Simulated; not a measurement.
AlInSb₂: how the energy converges with the cutoff

AlInSb₂, P1, a = 7.884 Å, b = 7.790 Å, c = 7.819 Å, α, β, γ = 33.8°, 34.0°, 33.9°. The program: PBE, PAW, cutoff varied, Γ-centred 8×8×8 mesh on 4 atoms, Gaussian smearing 0.01 eV; no spin polarisation. Single points at one geometry with displaced atoms, the cutoff alone changed; ΔE is the energy at zero smearing over the run at 600 eV. The runs up to 350 eV lie under the cutoff recommended for these PAW datasets.

```
cutoff (eV)  ΔE (meV/atom)
        200              ?
        250         852.81
        300          75.84
        350           5.87
        420           1.23
```

Problem. Assume ΔE falls exponentially with the cutoff, fit y = ln ΔE against x, the cutoff in eV, to the other rows, and predict the missing value.

Solution. y = 6.749, 4.329, 1.770, 0.207. Means x = 330.0, y = 3.2637; Σ(Δx)² = 15800, ΣΔxΔy = -615.8; the slope is their ratio. y = 16.12 − 0.03897 x, a factor of ten per 59 eV. At 200 eV this gives ΔE = 4129.87 meV/atom. The run gave 7244.66, a ratio of 0.57. Between neighbouring rows the decay runs from a factor of ten per 45 eV to one per 103 eV, so one exponential is only a rough guide. The fast fall gives way to a slow tail, so a fit to low cutoffs promises convergence too early.

Run times: 6 of the runs behind this (PBE single point; inputs of 4 atoms) took 38 s to 2.4 min of wall time each (median 61 s), on one thread of Intel Xeon Platinum 8259CL (Skylake/Cascade Lake). Launch command: `dft run input.yaml --threads 1 --pin off --max-ram 2560MiB --backend cpu --events-out ev --progress --plain --runs-dir out`. The hosts were shared, so the times are rough. The program was a development build.
